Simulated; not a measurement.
**Debugging a calculation of Al3GaN4**

The input below was meant for crystalline Al3GaN4, with PBE, plane waves and PAW. Its settings were carried over from an input for a code that works in rydberg.

```yaml
crystal:
  lattice:
    - [5.0376935905, 0.0, 0.0]
    - [0.0, 3.12543778, 0.0]
    - [-0.0033559659, 0.0, 5.4111720837]
  atoms:
    - { symbol: Al, position: [0.50009873, 0.5, 0.16728039] }
    - { symbol: Al, position: [0.00076357, 0.5, 0.83496431] }
    - { symbol: Al, position: [0.00088655, 0.0, 0.3315828] }
    - { symbol: Ga, position: [0.49971489, 0.0, 0.66616374] }
    - { symbol: "N", position: [0.11013543, 0.0, 0.66629554] }
    - { symbol: "N", position: [0.12258652, 0.5, 0.16717386] }
    - { symbol: "N", position: [0.62590355, 0.5, 0.84127752] }
    - { symbol: "N", position: [0.62350976, 0.0, 0.32526284] }
basis:
  ecutwfc: 60
kpoints:
  mp_grid: { grid: [6, 8, 4] }
hamiltonian:
  xc: pbe
scf:
  occupations: { method: gaussian, width: 0.02 }
  max_iter: 71
output:
  forces: true
  stress: true
  eigenvalues: true
```

Command:

```bash
dft run input.yaml --threads 2 --pin off --max-ram 5120MiB --backend cpu --events-out ev --progress --plain --runs-dir out
```

From the log (HF is the Harris–Foulkes energy, dr2 the density residual in eV):

```text
Pseudopotential: Al, paw, valence charge 3, recommended cutoff 420 eV (normal)
Pseudopotential: Ga, paw, valence charge 13, recommended cutoff 420 eV (normal)
Pseudopotential: N, paw, valence charge 5, recommended cutoff 420 eV (normal)
Crystal: 8 atoms, lattice volume = 85.199 Å³
Basis set: ecut = 60 eV, 87 PW (Γ), exchange–correlation on 30×16×30 points (8 copies of the dense FFT grid, shifted against one another)
Bands: 29, of which v1, the nominal top of the filled ones, is band 21 counted from 1 (20 counted from 0)
Symmetry: 2 space group operations
Space group: Pm (ITA 6), of the structure as read, at distance tolerance 4.4e-5 Å
k-points: 70 of 192 (time reversal used)
Initial density: superposition of atomic densities, corrected by the library's trained network
SCF iter   1: HF=-6623.960930 eV  Δρ=1.17e0  dr2=7.89e2
SCF iter   2: HF=-6212.444389 eV  Δρ=1.73e-1  dr2=3.35e1
SCF iter   3: HF=-6214.684055 eV  Δρ=5.50e-2  dr2=6.40e0
SCF iter   4: HF=-6212.910756 eV  Δρ=2.29e-2  dr2=1.52e0
automatic band count: iteration 4 solves 28 bands in place of 29: the levels show a gap, and the empty bands left out lie too high to hold charge; the band table lists the bands solved (type scf.n_extra_bands for more)
   ...
automatic band count: iteration 5 solves 27 bands in place of 28: the levels show a gap, and the empty bands left out lie too high to hold charge; the band table lists the bands solved (type scf.n_extra_bands for more)
automatic band count: iteration 6 solves 26 bands in place of 27: the levels show a gap, and the empty bands left out lie too high to hold charge; the band table lists the bands solved (type scf.n_extra_bands for more)
automatic band count: iteration 7 solves 29 bands in place of 26: the levels no longer show a gap clear of their residuals, so the SCF keeps every band
SCF iter  11: HF=-6212.585567 eV  Δρ=7.04e-5  dr2=5.37e-6
SCF iter  12: HF=-6212.585566 eV  Δρ=1.65e-5  dr2=3.03e-7
SCF iter  13: F=-6212.585566 eV  HF=-6212.585566 eV  Δρ=1.93e-6  dr2=4.94e-9
SCF 1 converged in 13 iterations: F = -6212.585566 eV  dr2 = 4.94e-9
SCF converged after 13 iterations
Free energy (F): -6212.585566 eV
E sigma→0 (E₀):  -6212.585369 eV
Entropy (-TS):   -0.000395 eV (-0.049 meV/atom)
Fermi energy:    11.275534 eV
--- Forces (eV/Å), atoms counted from 1 ---
  atom   1  Al    -4.17464564     0.00000000     3.18529053
  atom   2  Al     4.43604812    -0.00000000    -1.02122922
  atom   3  Al     1.35177342     0.00000000     0.66093298
  atom   4  Ga     0.02428297     0.00000000     3.86092211
  atom   5  N     21.53190166    -0.00000000    -0.46487850
  atom   6  N     -0.44504053    -0.00000000    -0.27261180
  atom   7  N    -16.75210562    -0.00000000   -26.54822533
  atom   8  N     -5.96557424     0.00000000    20.58003625
--- Stress (GPa, compression-positive) ---
      -28.791837      -0.000000     -15.387586
       -0.000000       0.764775      -0.000000
      -15.387512      -0.000000      -1.908500
  P = ⅓ Tr σ = -9.9785 GPa (-99.785 kbar)
```

Problem. The run finished without an error. What is wrong all the same?

Solution. The fault is a cutoff meant in rydberg typed as eV. A bare number is read in eV; 1 Ry is 13.606 eV. The cure is a cutoff in eV, here the recommended one.

Fix (which also takes the iteration limit of the reference run):

```diff
 basis:
-  ecutwfc: 60
+  ecutwfc: 420
 scf:
-  max_iter: 71
```

Result of the mended run: a pressure of 5.01 GPa, a largest force of 0.029 eV/Å, a gap on the mesh of 3.58 eV. The faulty run's energy lay 91.00 eV per atom higher.

The mended run took 14 s on 2 threads of Intel(R) Xeon(R) Processor @ 2.70GHz, with other jobs on the host, peak memory 0.45 GiB.